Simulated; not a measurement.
Se:

```xyz
3
Lattice="4.3662 0.0000 0.0000 -2.1831 3.7812 0.0000 0.0000 0.0000 4.9536" Properties=species:S:1:pos:R:3 pbc="T T T"
Se    1.6910    2.9289    0.0000
Se   -0.4921    0.8523    3.3024
Se    0.9841    0.0000    1.6512
```

Base run:

| Quantity | Value |
| --- | --- |
| Program | unnamed code |
| Functional | PBEsol |
| Potentials or basis | all-electron LAPW, scalar-relativistic |
| Cutoff | 299 eV (chosen from the basis error) |
| Basis error allowed | 0.002 eV/atom |
| k mesh | 7 × 7 × 6 |
| Occupations | fermi-dirac, width 0.05 eV |
| Spin | no spin polarisation |

Its results: band gap on the k mesh 1.14 eV, indirect (least direct gap 1.45 eV); pressure 0.2 GPa; largest force 0.283 eV/Å.

Problem. After a change of settings the same cell gave: band gap on the k mesh 1.10 eV, indirect (least direct gap 1.41 eV); pressure -1.3 GPa; largest force 0.212 eV/Å. Which change was it?
A. functional from PBEsol to r2SCAN
B. functional from PBEsol to LDA
C. basis error allowed from 0.002 eV/atom to 0.001 eV/atom

Solution. B.

LDA binds more tightly than PBEsol, so the same cell stands under less pressure.

Caveats: the mesh misses the band edges, which the band path finds closer together.

Wall time of the runs with 3 atoms in the input: PBEsol single point, 34 s; LDA band structure, 50 s; PBEsol band structure, 55 s; r2SCAN band structure, 62 s. They ran on 2 threads of AMD EPYC 7R43 (Zen 3). Each time covers all that its run computed. The hosts were shared with other jobs. The program was a development build.
